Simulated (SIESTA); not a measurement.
HBr:

```
Br H
1.0
     3.35378    0.00000    0.00000
     1.67689    4.03881    0.00000
     1.67689    0.00000    4.25440
Br H
1 1
Direct
  0.50977 0.99728 0.98875
  0.01527 0.00126 0.99653
```

The cell comes from a database or a generator and needn't be the stable form of this composition.

| Item | Value |
| --- | --- |
| Program | SIESTA 5.4.2 |
| Task | single point |
| Functional | PBE |
| Potentials or basis | PseudoDojo 0.4 standard (PBE files) |
| Basis | DZP (energy shift 0.003 Ry) |
| Grid cutoff | 500 Ry |
| Energy shift | 0.003 Ry |
| k mesh | 9 × 7 × 6 |
| Occupations | fermi-dirac, width 0.05 eV |
| Spin | no spin polarisation |

On this cell: pressure 0.2 GPa; largest force 0.627 eV/Å; band gap on the k mesh 1.43 eV, indirect (least direct gap 1.81 eV).

The same run follows on a disturbed copy (atoms moved at random, drawn with an rms of 0.05 Å):

```xyz
2
Lattice="3.3538 0.0000 0.0000 1.6769 4.0388 0.0000 1.6769 0.0000 4.2544" Properties=species:S:1:pos:R:3 pbc="T T T"
Br    5.0390    4.0242    4.1946
H     1.7024   -0.0188    4.2284
```

Question: What does the disturbed cell give?

Answer: The energy moves by +5.0 meV/atom; pressure 0.1 GPa; largest force 0.321 eV/Å; band gap on the k mesh 1.37 eV, indirect (least direct gap 1.74 eV).

Forces in eV/Å, atoms in the order of the input:
```
Br  -0.294  0.016 -0.128
H    0.294 -0.016  0.128
```

Stress tensor (GPa, compression positive):
```
 0.84  0.00  0.03
 0.00 -0.19  0.00
 0.03  0.00 -0.34
```

Caveats: an odd mesh through Γ misses points on the zone boundary, where band edges often lie; the basis of atomic orbitals isn't converged, which shifts pressures, moduli and gaps.

Cost: of two timed runs behind this (PBE single point; inputs of 2 atoms), the shorter took 4.2 s of wall time and the longer 4.8 s, on one thread of Arm Neoverse V2. Launch command: `siesta < HBr.fdf > HBr.out 2>&1`. The hosts were shared with other jobs, which can slow a run.
